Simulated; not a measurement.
TaMo: course of a relaxation

These are results of DFT PBE, scalar-relativistic, plane waves, PAW, not measurements. Run with 420 eV cutoff, 14×10×10 k-mesh, Gaussian smearing of 0.10 eV, no spin polarisation.

What was changed: uniaxial strain along c, with a, b and atoms relaxed: +3.0 %.

Spin–orbit coupling is left out, which can shift energies with elements as heavy as these.

Input:

```yaml
crystal:
  lattice:
    - [3.2116446432, 0.0, 0.0]
    - [0.0, 4.6244169005, 0.0]
    - [0.0, 0.0, 4.6162255629]
  atoms:
    - { symbol: Ta, position: [0.5, 0.0, 0.5] }
    - { symbol: Ta, position: [0.0, 0.5, 0.5] }
    - { symbol: Mo, position: [0.0, 0.0, 0.0] }
    - { symbol: Mo, position: [0.5, 0.5, 0.0] }
basis:
  ecutwfc: 420
kpoints:
  mp_grid: { grid: [14, 10, 10] }
hamiltonian:
  xc: pbe
scf:
  occupations: { method: gaussian, width: 0.1 }
output:
  forces: true
  stress: true
  eigenvalues: true
relax:
  adjacent_minimum: "off"
  f_tol: 0.008
  max_steps: 40
  cell: { stress_tol: 0.015, fix: [c, angles] }
```

F is the free energy. Steps run on the plane waves of an earlier cell, but the last one, and at times one on the way, on a freshly chosen basis, so a repeated geometry can differ a little in energy. The held parts of the cell keep their stress, so P needn't end at zero.

Steps:

```
step F − F(1) (eV) largest force component (eV/Å) V (Å³/atom) P (GPa)
   1         0.0000                           0.000       17.140    -3.27
   2         0.0035                           0.000       16.837     0.62
   3        -0.0030                           0.000       17.049    -2.17
   4        -0.0030                           0.000       17.023    -1.82
   5        -0.0031                           0.000       17.032    -1.95
   6        -0.0029                           0.000       17.032    -1.96
```

Relaxed structure:

```
CELL_PARAMETERS angstrom
3.21543 0.00000 0.00000
0.00000 4.58999 0.00000
0.00000 0.00000 4.61623
ATOMIC_POSITIONS crystal
Ta 0.50000 0.00000 0.50000
Ta 0.00000 0.50000 0.50000
Mo 0.00000 0.00000 0.00000
Mo 0.50000 0.50000 0.00000
```

Symmetry: Cmmm, No. 65, orthorhombic system. Conventional cell: a = 3.215 Å, b = 4.590 Å, c = 4.616 Å, α = 90.00°, β = 90.00°, γ = 90.00°. Ta (site symmetry mmm) has 6 Ta at 2.80 to 3.22 Å and 8 Mo at 2.81 to 3.25 Å as nearest neighbours. Mo (site symmetry mmm) is surrounded by 6 Mo at 2.80 to 3.22 Å and 8 Ta at 2.81 to 3.25 Å.

The run converged. The run took about 50 core-seconds.